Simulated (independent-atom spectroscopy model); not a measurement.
# RbReO4: spectra and optical constants from atomic data

What would one expect for RbReO4? Wanted: its electron mean free paths, its attenuation of X-rays, its X-ray refractive index and its thin-foil X-ray spectrum.

Program: independent-atom spectroscopy model, version 2. Model: independent atoms, textbook formulas over atomic cross sections; no chemical shifts or fine structure; level and line energies, yields and scattering factors come from tables. All values are calculated, but those marked as tabulated.

**1. What is given**

| Item | Value |
| --- | --- |
| formula | RbReO4 |
| density | 4.953 g/cm³ (from a DFT-relaxed cell) |
| molar mass | 335.67 g/mol |
| atoms per volume | 53.3 per nm³ |

```csv
element,atoms (%),mass (%)
Rb,16.7,25.5
Re,16.7,55.5
O,66.7,19.1
```

**2. Electron mean free paths**

Model: electron mean free paths: inelastic by TPP-2M with the stated gap parameter, elastic and transport from Dirac partial-wave cross sections of free atoms, attenuation length as the inelastic path times 1 - 0.738 albedo.

Settings:

```json
{
  "elements": ["Rb", "Re", "O"],
  "counts": [1, 1, 4],
  "density": 4.953,
  "electron_energy": [100.0, 200.0, 300.0, 500.0, 1000.0, 3120.0, 3970.0, 8000.0],
  "valence_electrons": 32,
  "tpp_gap_parameter": 0.0
}
```

Units: density in g/cm³, electron_energy in eV, tpp_gap_parameter in eV.

Values from the result record (blanks as "-"):

```text
{
  "status": "converged",
  "inelastic [nm]": [0.50468, 0.6818, 0.86565, 1.2173, 2.0238, 4.9854, 6.0769, 10.918],
  "elastic [nm]": [0.36388, 0.56096, 0.72706, 0.994, 1.4954, 3.038, 3.5554, 5.6586],
  "transport [nm]": [1.1445, 2.1116, 2.8706, 4.2885, 8.3692, 34.016, 47.509, 129.89],
  "albedo": [0.30602, 0.24407, 0.23169, 0.22109, 0.19473, 0.12783, 0.11341, 0.07754],
  "attenuation_length [nm]": [0.39071, 0.55899, 0.71764, 1.0187, 1.733, 4.5151, 5.5683, 10.293],
  "plasmon_energy [eV]": 19.79
}
```

```csv
energy (eV),inelastic (nm),elastic (nm),transport (nm),3 × attenuation length (nm)
100.0,0.505,0.364,1.14,1.17
200.0,0.682,0.561,2.11,1.68
300.0,0.866,0.727,2.87,2.15
500.0,1.22,0.994,4.29,3.06
1000,2.02,1.50,8.37,5.20
3120,4.99,3.04,34.0,13.5
3970,6.08,3.56,47.5,16.7
8000,10.9,5.66,130,30.9
```

**3. Attenuation of hard X-rays**

Model: mass attenuation by the mixture rule over the Elam, Ravel and Sieber tables (photoabsorption, coherent and incoherent scattering); narrow-beam half-value layer.

Settings:

```json
{
  "elements": ["Rb", "Re", "O"],
  "counts": [1, 1, 4],
  "density": 4.953,
  "photon_energy": [7.29, 8.048, 15, 17.48, 20, 59.54, 77.9, 80, 100, 562.0]
}
```

Units: density in g/cm³, photon_energy in keV.

Values from the result record (blanks as "-"):

```text
{
  "status": "converged",
  "mass_attenuation [cm^2/g]": [161.96, 125.8, 85.098, 75.509, 53.308, 3.0016, 5.2021, 4.8588, 2.7718, 0.10265],
  "half_value_layer [mm]": [0.0086409, 0.011124, 0.016445, 0.018534, 0.026252, 0.46624, 0.26902, 0.28803, 0.50489, 13.633],
  "photo_share [%]": [97.475, 96.993, 97.587, 97.717, 97.235, 86.654, 94.238, 93.997, 91.541, 26.638],
  "coherent_share [%]": [2.49, 2.9594, 2.3147, 2.1648, 2.5887, 9.4514, 3.5209, 3.6071, 4.3344, 4.8519],
  "incoherent_share [%]": [0.034757, 0.047766, 0.098256, 0.11817, 0.17638, 3.8949, 2.2411, 2.3962, 4.125, 68.51]
}
```

With the share that passes 1 mm:

```csv
energy (keV),μ/ρ (cm²/g),μ (1/cm),half-value layer (mm),through 1 mm
7.290,162,802,0.00864,< 1e-13
8.048,126,623,0.0111,< 1e-13
15.00,85.1,421,0.0164,< 1e-13
17.48,75.5,374,0.0185,< 1e-13
20.00,53.3,264,0.0263,3.4e-12
59.54,3.00,14.9,0.466,0.23
77.90,5.20,25.8,0.269,0.076
80.00,4.86,24.1,0.288,0.090
100.0,2.77,13.7,0.505,0.25
562.0,0.103,0.508,13.6,0.95
```

**4. δ and β against photon energy**

Model: refractive index n = 1 - delta + i beta from Henke atomic scattering factors, independent atoms (rough under about 100 eV); 1/e length of the intensity, critical angle sqrt(2 delta) where beta is under 0.3 delta.

Settings:

```json
{
  "elements": ["Rb", "Re", "O"],
  "counts": [1, 1, 4],
  "density": 4.953,
  "photon_energy": [72.8, 91.84, 392.4, 676.8, 3100.0, 4250.0, 4510.8, 5414.7]
}
```

Units: density in g/cm³, photon_energy in eV.

Values from the result record (blanks as "-"):

```text
{
  "status": "converged",
  "delta": [0.055129, 0.033475, 0.0029001, 0.0013155, 8.628e-05, 4.7728e-05, 4.2448e-05, 2.9479e-05],
  "beta": [0.028914, 0.013845, 0.0017343, 0.00063969, 2.2106e-05, 7.3204e-06, 5.9255e-06, 3.0867e-06],
  "attenuation_length [um]": [0.046872, 0.077593, 0.14497, 0.22789, 1.4398, 3.1713, 3.6913, 5.9032],
  "critical_angle [deg]": ["-", "-", "-", "-", 0.75265, 0.55979, 0.52792, 0.43994],
  "electron_density [1/A^3]": 1.2795
}
```

As a table, with the wavelength and the ratio β/δ:

```csv
energy (eV),λ (nm),δ,β,β/δ,1/e length (μm)
72.800,17.03,0.0551,0.0289,0.52,0.0469
91.840,13.50,0.0335,0.0138,0.41,0.0776
392.40,3.160,0.00290,0.00173,0.60,0.145
676.80,1.832,0.00132,6.40e-04,0.49,0.228
3100.0,0.3999,8.63e-05,2.21e-05,0.26,1.44
4250.0,0.2917,4.77e-05,7.32e-06,0.15,3.17
4510.8,0.2749,4.24e-05,5.93e-06,0.14,3.69
5414.7,0.2290,2.95e-05,3.09e-06,0.10,5.90
```

**5. X-ray lines from a thin foil**

Model: thin-foil X-ray emission: photons = atoms x relativistic binary-encounter-Bethe cross section (averaged denominator) with Coster-Kronig feeding x tabulated yield and branching; no absorption or detector response; main K, L (from Ca) and M (from Gd) lines over 0.5 percent, close pairs merged.

Settings:

```json
{
  "elements": ["Rb", "Re", "O"],
  "counts": [1, 1, 4],
  "density": 4.953,
  "beam_energy": 60.0,
  "range_end": 10
}
```

Units: density in g/cm³, beam_energy in keV, range_end in keV.

Values from the result record (blanks as "-"):

```text
{
  "status": "converged",
  "line_element": ["O", "Rb", "Rb", "Rb", "Rb", "Rb", "Re", "Re", "Re", "Re", "Re"],
  "line_name": ["Ka1+2", "Ll", "Ln", "La1+2", "Lb1", "Lb3+4", "Ma1+2", "Mb", "Ll", "La1+2", "Lb4"],
  "line_energy [keV]": [0.5249, 1.4823, 1.5418, 1.6939, 1.7521, 1.8234, 1.837, 1.9008, 7.6036, 8.6457, 9.8451],
  "line_intensity [% of strongest]": [100.0, 1.9303, 0.71654, 47.274, 20.211, 2.765, 72.832, 22.502, 1.0186, 21.47, 1.2645]
}
```

Spectrum (EDX), without widths or background.

```
O Kα1+2 0.5249       100 ################################
   Rb Lℓ 1.482      1.93 #
   Rb Lη 1.542     0.717 
Rb Lα1+2 1.694      47.3 ###############
  Rb Lβ1 1.752      20.2 ######
Rb Lβ3+4 1.823      2.76 #
Re Mα1+2 1.837      72.8 #######################
   Re Mβ 1.901      22.5 #######
   Re Lℓ 7.604      1.02 
Re Lα1+2 8.646      21.5 #######
  Re Lβ4 9.845      1.26
```
(% of the strongest)

**6. What came out**

| quantity | value |
| --- | --- |
| inelastic path at 1000 eV | 2.02 nm |
| attenuation length there | 1.73 nm |
| free-electron plasmon energy | 19.8 eV |
| half-value layer at 7.290 and 562.0 keV | 0.00864 and 13.6 mm |
| δ, β at 5414.7 eV | 2.95e-05, 3.09e-06 |
| 1/e length at 5414.7 eV | 5.90 μm |
| critical angle there | 0.440° |
| strongest thin-foil line | O Kα1+2, 0.5249 keV |

**Reading.** Three attenuation lengths at 1000 eV make 5.2 nm, the depth that gives 95 % of the signal at normal exit. Above that the inelastic path grows about as energy to the power 0.81. With the gap parameter at zero the paths are too short if the compound is an insulator. Compton scattering overtakes photoabsorption between 100.0 and 562.0 keV. μ/ρ rises across an edge between 59.54 and 77.9 keV. From 72.80 to 5414.7 eV the 1/e length grows by a factor of 130. The strongest feature of the thin-foil spectrum is O Kα1+2 at 0.5249 keV. With 17 % of the atoms, Re carries 41 % of the listed signal. Rb Lβ1 and Re Mα1+2 lie only 85 eV apart and may overlap, as may others. Bonding is absent from the model, so shifts and fine structure near edges are missing.
